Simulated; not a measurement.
A plane-wave DFT run (scalar-relativistic PAW potentials unless the input names others): input and command.

```yaml
crystal:
  lattice:
    - [-1.5660627283, 1.5660627283, 3.8744127033]
    - [1.5660627283, -1.5660627283, 3.8744127033]
    - [1.5660627283, 1.5660627283, -3.8744127033]
  atoms:
    - { symbol: Si, position: [0.3345744057, 0.3345744057, 0.0] }
    - { symbol: Si, position: [0.6654255943, 0.6654255943, 0.0] }
    - { symbol: W, position: [0.0, 0.0, 0.0] }
basis:
  ecutwfc: "50 eV"
kpoints:
  mp_grid: { grid: [20, 20, 20] }
hamiltonian:
  xc: pbe
scf:
  occupations: { method: gaussian, width: 0.15 }
  max_iter: 50
output:
  forces: true
  eigenvalues: true
  stress: true
```

```bash
dft run input.yaml --threads 2 --pin off --max-ram 5120MiB --backend cpu --events-out ev --progress --plain --runs-dir out
```

Abridged log:
```
Basis set: ecut = 50 eV, 33 PW (Γ), exchange–correlation on 24×24×24 points (8 copies of the dense FFT grid, shifted against one another)
Bands: 15, of which v1, the nominal top of the filled ones, is band 11 counted from 1 (10 counted from 0)
Symmetry: 16 space group operations
k-points: 641 of 8000
SCF iter   1: F=—  HF=-11480.836432 eV  |F-HF|=—  |Δ(HF+E_count)|=         —  Δρ=5.59e-1  dr2=1.56e2  ethr=1.77e-3  ⟨swp⟩=1.0  Hψ=19592  notcnv=0
SCF iter   2: F=—  HF=-11421.308510 eV  |F-HF|=—  |Δ(HF+E_count)|=    5.95e1  Δρ=3.93e-1  dr2=7.96e1  ethr=1.77e-3  ⟨swp⟩=2.1  Hψ=24296  notcnv=0  defer=10
SCF iter   3: F=—  HF=-11361.474713 eV  |F-HF|=—  |Δ(HF+E_count)|=    5.98e1  Δρ=5.35e-2  dr2=1.27e0  ethr=1.77e-3  ⟨swp⟩=3.7  Hψ=33078  notcnv=0  defer=14
SCF iter   4: F=—  HF=-11360.582073 eV  |F-HF|=—  |Δ(HF+E_count)|=   8.93e-1  Δρ=5.97e-3  dr2=7.60e-3  ethr=1.77e-3  ⟨swp⟩=2.1  Hψ=17337  notcnv=0  defer=1
SCF iter   5: F=—  HF=-11360.579805 eV  |F-HF|=—  |Δ(HF+E_count)|=   2.27e-3  Δρ=1.34e-3  dr2=4.13e-4  ethr=3.46e-5  ⟨swp⟩=1.4  Hψ=10789  notcnv=0
SCF iter   6: F=—  HF=-11360.579668 eV  |F-HF|=—  |Δ(HF+E_count)|=   1.37e-4  Δρ=7.88e-5  dr2=1.73e-6  ethr=1.88e-6  ⟨swp⟩=1.5  Hψ=10683  notcnv=0
SCF iter   7: F=—  HF=-11360.592700 eV  |F-HF|=—  |Δ(HF+E_count)|=   1.30e-2  Δρ=9.07e-5  dr2=6.01e-6  ethr=4.55e-10  ⟨swp⟩=7.5  Hψ=47873  notcnv=0
SCF iter   8: F=—  HF=-11360.592699 eV  |F-HF|=—  |Δ(HF+E_count)|=   6.37e-7  Δρ=7.75e-5  dr2=4.35e-6  ethr=7.88e-9  ⟨swp⟩=1.0  Hψ=9613  notcnv=0
SCF iter   9: F=-11360.592698 eV  HF=-11360.592698 eV  |F-HF|=9.10e-9  |Δ(HF+E_count)|=   1.62e-6  Δρ=4.27e-6  dr2=1.18e-8  ethr=4.55e-10  ⟨swp⟩=2.7  Hψ=34294  notcnv=0
SCF 1 converged in 9 iterations: F = -11360.592698 eV  dr2 = 1.18e-8
SCF converged after 9 iterations
Free energy (F): -11360.592698 eV
Harris-Foulkes:  -11360.592698 eV  (|F-HF|=9.10e-9)
Internal energy: -11360.589327 eV  (E = F + TS)
E sigma→0 (E₀):  -11360.591012 eV
Entropy (-TS):   -0.003370 eV (-1.123 meV/atom)
Fermi energy:    22.870661 eV
--- Forces (eV/Å), atoms counted from 1 ---
  atom   1  Si     0.00000000     0.00000000     2.18098188
  atom   2  Si     0.00000000     0.00000000    -2.18098188
  atom   3  W      0.00000000     0.00000000     0.00000000
--- Stress (GPa, compression-positive) ---
    -1121.817716       0.000000       0.000000
        0.000000   -1121.817716       0.000000
        0.000000       0.000000   -1088.565699
  P = ⅓ Tr σ = -1110.7337 GPa (-11107.337 kbar)
```

Task: What is wrong with this input?

Result: The fault is a cutoff far too low (basis.ecutwfc: 420 → "50 eV", the first being the value of the sound run). Setting it back cures it. The log, from which this was withheld above, says: «Warning: basis.ecutwfc = 50 eV is below the records' recommended 420 eV, and the density's cutoff is lower with it unless basis.ecutrho_ratio is high enough to keep the records' density cutoff: compare with a run at a higher cutoff» The run converged all the same, with an energy at zero smearing 98.9 eV/atom above the reference's, pressure -1110.73 GPa, largest force 2.181 eV/Å, no gap on the mesh, so convergence alone doesn't show that an input is right. A reference run from the same start on usual settings converged with pressure 19.56 GPa, largest force 0.229 eV/Å, no gap on the mesh.

Time: 6.2 s on 2 threads of Intel(R) Xeon(R) Processor @ 2.50GHz (Skylake/Cascade Lake), on a shared host, peak memory 0.34 GiB.